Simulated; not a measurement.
Write the native input for the program that does the following.

| Property | Result |
| --- | --- |
| Task | single point |
| Functional | PBE |
| Potentials or basis | all-electron LAPW, scalar-relativistic |
| Cutoff | 212 eV (chosen from the basis error) |
| Basis error allowed | 0.001 eV/atom |
| k mesh | 9 × 9 × 9 |
| Occupations | gaussian, width 0.017 eV |
| Spin | no spin polarisation |

The system is ZrS.

```
CELL_PARAMETERS angstrom
0.00000 2.62500 2.62500
2.62500 0.00000 2.62500
2.62500 2.62500 0.00000
ATOMIC_POSITIONS crystal
Zr 0.00000 0.00000 0.00000
S 0.50000 0.50000 0.50000
```

One way to write it, as run:

input.yaml

```yaml
crystal:
  lattice:
    - [0.0, 2.625, 2.625]
    - [2.625, 0.0, 2.625]
    - [2.625, 2.625, 0.0]
  atoms:
    - { symbol: Zr, position: [0.0, 0.0, 0.0] }
    - { symbol: S, position: [0.5, 0.5, 0.5] }
kpoints:
  mp_grid: { grid: [9, 9, 9] }
scf:
  occupations: { method: gaussian, width: 0.017 }
hamiltonian:
  xc: pbe
  pseudopotentials: { kind: all_electron, lapw: { basis_error: 0.001 } }
output:
  forces: true
  stress: true
  eigenvalues: true
```

Potentials or basis: all-electron LAPW, scalar-relativistic.

Command:

```bash
$ dft run input.yaml --threads 1 --pin off --max-ram 3072MiB --backend cpu --events-out ev --progress --plain --runs-dir out
```

Results of the run:

The pressure is -1.7 GPa. The band gap on the k mesh is none (metal or under the smearing width).

Run time: 4.7 s on 1 thread of Arm Neoverse V2, with other jobs on the host, peak memory 0.27 GiB.
